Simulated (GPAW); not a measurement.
# HgS (Fm-3m) in GPAW: convergence with k mesh

Aim: find how far k mesh must go before the results for HgS settle, at PBE. This setting moves, with any that are tied to it; all else stays.

Everything below comes from runs of GPAW 26.7.0. Logs are shortened: lines on timing, memory, paths and dates and some standing lists are left out, and cuts for length are marked. The log counts tension as positive stress, the text compression.

## Step 1: Starting point

The structure is cubic, space group Fm-3m (No. 225). The conventional cell has a = 5.582 Å, b = 5.582 Å, c = 5.582 Å, α = 90.00°, β = 90.00°, γ = 90.00°. Around Hg (site symmetry m-3m) lie 6 S at 2.79 Å. Around S (site symmetry m-3m) lie 6 Hg at 2.79 Å.

Measurements of this composition are mostly on another form, of space group No. 152.

## Step 2: With k mesh 2 × 2 × 2

File run.py:

```python
from ase.dft.bandgap import bandgap
from ase.io import read, write
from ase.units import GPa
from gpaw import GPAW, PW

atoms = read('HgS.xyz')

calc = GPAW(mode=PW(600),
            xc='PBE',
            kpts={'size': (2, 2, 2), 'gamma': True},
            occupations={'name': 'fermi-dirac', 'width': 0.05},
            nbands=18,
            convergence={'density': 1e-05, 'energy': 1e-05},
            maxiter=100,
            txt='gpaw.txt')
atoms.calc = calc
energy = atoms.get_potential_energy()
forces = atoms.get_forces()
stress = atoms.get_stress()
calc.write('gs.gpw')
write('result.traj', atoms)
print(f'Energy: {energy:.6f} eV')
print('Forces (eV/A):')
print(forces.round(4))
print('Stress (GPa):', (stress / GPa).round(3))
print('Fermi level:', round(calc.get_fermi_level(), 4), 'eV')
print(f'Gap: {bandgap(calc)[0]:.4f} eV, direct: {bandgap(calc, direct=True)[0]:.4f} eV')
```

File HgS.xyz:

```xyz
2
Lattice="0.0000000000 2.7907650000 2.7907650000 2.7907650000 0.0000000000 2.7907650000 2.7907650000 2.7907650000 0.0000000000" Properties=species:S:1:pos:R:3 pbc="T T T"
Hg     0.0000000000      0.0000000000      0.0000000000
S      2.7907650000      2.7907650000      2.7907650000
```

Potentials or basis: GPAW PAW data sets (gpaw-data 1.2.1), pw.

Started as:

```sh
OMP_NUM_THREADS=1 python run.py
```

gpaw.txt:

```text
__  _  _
 | _ |_)|_||  |
 |__||  | ||/\| - 26.7.0

Input parameters:
  mode=PW(ecut=600.0),
  convergence={'density': 1e-05, 'energy': 1e-05},
  kpts=MonkhorstPack(size=(2, 2, 2), gamma=True),
  maxiter=100,
  nbands=18,
  occupations=Occupations(name='fermi-dirac', width=0.05),
  xc=XC(name='PBE')

Diagonalizing LCAO Hamiltonian
Converting LCAO to pw mode

                S

       Hg

Atoms  # Å, Bohr magnetons
|   | symbol |        x |        y |        z |    initial magnetic moments |
|---|--------|----------|----------|----------|-----------------------------|
| 0 |     Hg | 0.000000 | 0.000000 | 0.000000 | ( 0.0000,  0.0000,  0.0000) |
| 1 |      S | 2.790765 | 2.790765 | 2.790765 | ( 0.0000,  0.0000,  0.0000) |

Unit cell  # Å
| periodic |        x |        y |        z |  lengths |    angles |
|----------|----------|----------|----------|----------|-----------|
|      yes | 0.000000 | 2.790765 | 2.790765 | 3.946738 | 60.000000 |
|      yes | 2.790765 | 0.000000 | 2.790765 | 3.946738 | 60.000000 |
|      yes | 2.790765 | 2.790765 | 0.000000 | 3.946738 | 60.000000 |

Number of symmetries: 48
Symmetry operations  # r_c * U_cc + t_c -> r_c
|    | kind |            matrix            |
|----|------|------------------------------|
|  0 |  σ   |  1, 0, 0,  1, 0,-1,  1,-1, 0 |
|  1 |  C2  |  1, 0, 0,  1,-1, 0,  1, 0,-1 |
|  2 |  E   |  1, 0, 0,  0, 1, 0,  0, 0, 1 |
|  3 |  σ   |  1, 0, 0,  0, 0, 1,  0, 1, 0 |
|  4 |  C4  |  1, 0,-1,  1, 0, 0,  1,-1, 0 |
|  5 |  S6  |  1, 0,-1,  1,-1, 0,  1, 0, 0 |
|  6 |  σ   |  1, 0,-1,  0, 1,-1,  0, 0,-1 |
|  7 |  C3  |  1, 0,-1,  0, 0,-1,  0, 1,-1 |
|  8 |  S6  |  1,-1, 0,  1, 0, 0,  1, 0,-1 |
|  9 |  C4  |  1,-1, 0,  1, 0,-1,  1, 0, 0 |
| 10 |  C3  |  1,-1, 0,  0,-1, 1,  0,-1, 0 |
| 11 |  σ   |  1,-1, 0,  0,-1, 0,  0,-1, 1 |
| 12 |  σ   |  0, 1, 0,  1, 0, 0,  0, 0, 1 |
| 13 |  C4  |  0, 1, 0,  0, 1,-1, -1, 1, 0 |
| 14 |  C3  |  0, 1, 0,  0, 0, 1,  1, 0, 0 |
| 15 |  S6  |  0, 1, 0, -1, 1, 0,  0, 1,-1 |
| 16 |  C2  |  0, 1,-1,  1, 0,-1,  0, 0,-1 |
| 17 |  σ   |  0, 1,-1,  0, 1, 0, -1, 1, 0 |
[... 133 lines left out ...]
  Backstep threshold: 4.0
  History deletion threshold: 6.0
  Fourier metric: weight=20.0, sigma=0.015

occupation numbers:
  Fermi-Dirac:
    width: 0.0500  # eV

poisson solver:
  ecut: 4800.0  # eV

xc functional:
  name: PBE with 2 nearest neighbor stencil

convergence criteria:
- Maximum integral of absolute [dens]ity change: 1e-05 electrons / valence electron
- Maximum [total energy] change in last 3 cyles: 1e-05 eV / valence electron
- Maximum integral of absolute [eigenst]ate change: 4e-08 eV^2 / valence electron
maximum number of iterations: 100

SCF iterations
|iter     | |      energy | eigst |  dens |
|---------|-|-------------|-------|-------|
|iter:   1| |   -4.475989 | -0.16 |       |
|iter:   2| |   -4.397797 | -2.13 | -1.40 |
|iter:   3| |   -4.188187 | -2.15 | -1.45 |
|iter:   4| |   -4.196465 | -3.04 | -1.96 |
|iter:   5| |   -4.204495 | -3.00 | -2.20 |
|iter:   6| |   -4.204982 | -4.29 | -3.23 |
|iter:   7| |   -4.205069 | -4.59 | -3.67 |
|iter:   8| |   -4.205072c| -6.13 | -4.04 |
|iter:   9| |   -4.205073c| -7.11 | -4.77 |
|iter:  10| |   -4.205073c| -8.40c| -5.17c|

Converged in 10 steps
Energy contributions relative to reference atoms: (reference = -544013.398625)

Energy contributions:
  Kinetic:          23.366937
  Coulomb:         -18.694554
  Zero:             -1.979505
  External:          0.000000
  Xc:               -6.863293
  Entropy:          -0.069315
  Spinorbit:         0.000000
  ----------------------------
  Free energy:      -4.239730
  Extrapolated:     -4.205073

dipole moment: (-19.527588, -19.527588, -19.527588)  # |e|*Ang

Fermi level: 5.724
Eigenvalues  # (at kpt = [0.000, 0.000, 0.000])
| band index |      eig [eV] | occ [0-2] |
|------------|---------------|-----------|
|          0 |       -56.928 |     2.000 |
|        ... |               |           |
|          5 |        -0.477 |     2.000 |
|          6 |        -0.465 |     2.000 |
|          7 |        -0.465 |     2.000 |
|          8 |        -0.465 |     2.000 |
|          9 |         4.373 |     2.000 |
|         10 |         4.373 |     2.000 |
|         11 |         4.373 |     2.000 |
|         12 |         4.969 |     2.000 |
|         13 |        15.258 |     0.000 |
|         14 |        15.258 |     0.000 |
|         15 |        15.258 |     0.000 |
|         16 |        16.737 |     0.000 |
|         17 |        16.737 |     0.000 |

No gap
No difference between direct/indirect transitions

Forces  # eV/Ang
|        x |        y |        z |
|----------|----------|----------|
| -0.00000 | -0.00000 | -0.00000 |  # Hg   0
|  0.00000 | -0.00000 | -0.00000 |  # S    1

Stress tensor  # eV/Ang^3
|         x |         y |         z |
|-----------|-----------|-----------|
| -0.031926 |  0.000000 |  0.000000 |
|  0.000000 | -0.031926 |  0.000000 |
|  0.000000 |  0.000000 | -0.031926 |

# Writing to gs.gpw (mode='')
```

stdout:

```text
Energy: -4.205073 eV
Forces (eV/A):
[[-0. -0. -0.]
 [ 0. -0. -0.]]
Stress (GPa): [-5.115 -5.115 -5.115  0.     0.     0.   ]
Fermi level: 5.7237 eV
Gap: 0.0000 eV, direct: 0.0000 eV
```

Run time: 4.4 s. Hardware: 1 thread of Arm Neoverse V1, shared host; peak memory 0.14 GiB.

Results:

```yaml
Free_energy: -4.2397 eV
Pressure: 5.1 GPa
Band_gap_on_the_k_mesh: none (metal or under the smearing width)
```

## Step 3: With k mesh 3 × 3 × 3

Edit run.py of step 2 so:

```diff
@@ -9,3 +9,3 @@
             xc='PBE',
-            kpts={'size': (2, 2, 2), 'gamma': True},
+            kpts={'size': (3, 3, 3), 'gamma': True},
             occupations={'name': 'fermi-dirac', 'width': 0.05},
```

HgS.xyz is that of step 2.

Potentials or basis: GPAW PAW data sets (gpaw-data 1.2.1), pw.

Started as:

```sh
OMP_NUM_THREADS=1 python run.py
```

Wall time 4.5 s (1 thread of Arm Neoverse V1, shared host); peak memory 0.14 GiB.

What came out:

| Item | Value |
| --- | --- |
| Free energy | -4.6648 eV |
| Pressure | 2.5 GPa |
| Band gap on the k mesh | none (metal or under the smearing width) |

## Step 4: With k mesh 4 × 4 × 4

Edit run.py of step 3 so:

```diff
@@ -9,3 +9,3 @@
             xc='PBE',
-            kpts={'size': (3, 3, 3), 'gamma': True},
+            kpts={'size': (4, 4, 4), 'gamma': True},
             occupations={'name': 'fermi-dirac', 'width': 0.05},
```

HgS.xyz is that of step 3.

Started as:

```sh
OMP_NUM_THREADS=1 python run.py
```

Run time: 6.7 s. Hardware: 1 thread of Arm Neoverse V1, shared host; peak memory 0.14 GiB.

What came out:

* Free energy: -5.0162 eV
* Pressure: 0.4 GPa
* Band gap on the k mesh: none (metal or under the smearing width)

## Step 5: With k mesh 5 × 5 × 5

Edit run.py of step 4 so:

```diff
@@ -9,3 +9,3 @@
             xc='PBE',
-            kpts={'size': (4, 4, 4), 'gamma': True},
+            kpts={'size': (5, 5, 5), 'gamma': True},
             occupations={'name': 'fermi-dirac', 'width': 0.05},
```

HgS.xyz is that of step 4.

Started as:

```sh
OMP_NUM_THREADS=1 python run.py
```

Wall time 7.8 s (1 thread of Arm Neoverse V1, shared host); peak memory 0.14 GiB.

It converged, with:

```yaml
Free_energy: -5.0204 eV
Pressure: 0.1 GPa
Band_gap_on_the_k_mesh: none (metal or under the smearing width)
```

## Step 6: With k mesh 6 × 6 × 6

Edit run.py of step 5 so:

```diff
@@ -9,3 +9,3 @@
             xc='PBE',
-            kpts={'size': (5, 5, 5), 'gamma': True},
+            kpts={'size': (6, 6, 6), 'gamma': True},
             occupations={'name': 'fermi-dirac', 'width': 0.05},
```

HgS.xyz is that of step 5.

Potentials or basis: GPAW PAW data sets (gpaw-data 1.2.1), pw.

Started as:

```sh
OMP_NUM_THREADS=1 python run.py
```

It took 12 s on 1 thread of Arm Neoverse V1, shared host; peak memory 0.15 GiB.

The run converged. Its results:

```
Free energy            : -5.0009 eV
Pressure               : 0.2 GPa
Band gap on the k mesh : none (metal or under the smearing width)
```

## Step 7: With k mesh 8 × 8 × 8

Edit run.py of step 6 so:

```diff
@@ -9,3 +9,3 @@
             xc='PBE',
-            kpts={'size': (6, 6, 6), 'gamma': True},
+            kpts={'size': (8, 8, 8), 'gamma': True},
             occupations={'name': 'fermi-dirac', 'width': 0.05},
```

HgS.xyz is that of step 6.

Started as:

```sh
OMP_NUM_THREADS=1 python run.py
```

Run time: 18 s. Hardware: 1 thread of Arm Neoverse V1, shared host; peak memory 0.16 GiB.

It converged, with:

- Free energy: -5.0277 eV
- Pressure: -0.2 GPa
- Band gap on the k mesh: none (metal or under the smearing width)

## Step 8: With k mesh 9 × 9 × 9

Edit run.py of step 7 so:

```diff
@@ -9,3 +9,3 @@
             xc='PBE',
-            kpts={'size': (8, 8, 8), 'gamma': True},
+            kpts={'size': (9, 9, 9), 'gamma': True},
             occupations={'name': 'fermi-dirac', 'width': 0.05},
```

HgS.xyz is that of step 7.

Started as:

```sh
OMP_NUM_THREADS=1 python run.py
```

Wall time 22 s (1 thread of Arm Neoverse V1, shared host); peak memory 0.16 GiB.

It converged, with:

```
Free energy            : -5.0186 eV
Pressure               : -0.2 GPa
Band gap on the k mesh : none (metal or under the smearing width)
```

## Step 9: With k mesh 11 × 11 × 11

Edit run.py of step 8 so:

```diff
@@ -9,3 +9,3 @@
             xc='PBE',
-            kpts={'size': (9, 9, 9), 'gamma': True},
+            kpts={'size': (11, 11, 11), 'gamma': True},
             occupations={'name': 'fermi-dirac', 'width': 0.05},
```

HgS.xyz is that of step 8.

Potentials or basis: GPAW PAW data sets (gpaw-data 1.2.1), pw.

Started as:

```sh
OMP_NUM_THREADS=1 python run.py
```

Wall time 32 s (1 thread of Arm Neoverse V1, shared host); peak memory 0.18 GiB.

It converged, with:

```
Free energy            : -5.0236 eV
Pressure               : -0.2 GPa
Band gap on the k mesh : none (metal or under the smearing width)
```

## Step 10: Summary

```
      k mesh  energy less the tightest run, at zero smearing (meV/atom)  pressure (GPa)  SCF cycles  CPU time (s)  peak memory (GiB)
   2 × 2 × 2                                                     407.68            5.12          10           4.4               0.14
   3 × 3 × 3                                                     181.32            2.54           9           4.5               0.14
   4 × 4 × 4                                                       4.91            0.38           9           6.7               0.14
   5 × 5 × 5                                                       3.11            0.07           9           7.8               0.14
   6 × 6 × 6                                                      12.07            0.17          10            12               0.15
   8 × 8 × 8                                                      -1.38           -0.24           9            18               0.16
   9 × 9 × 9                                                       2.95           -0.17          10            22               0.16
11 × 11 × 11                                                       0.00           -0.19           9            32               0.18
```

Against the tightest run, the pressure stays within 0.1 GPa from 8 × 8 × 8 on. Not settled before the last step: the energy (to 1 meV/atom). Meshes of other sizes hit other points, so gaps and Fermi surfaces needn't settle smoothly. The tightest run that finished is the yardstick and may itself not be fully converged.
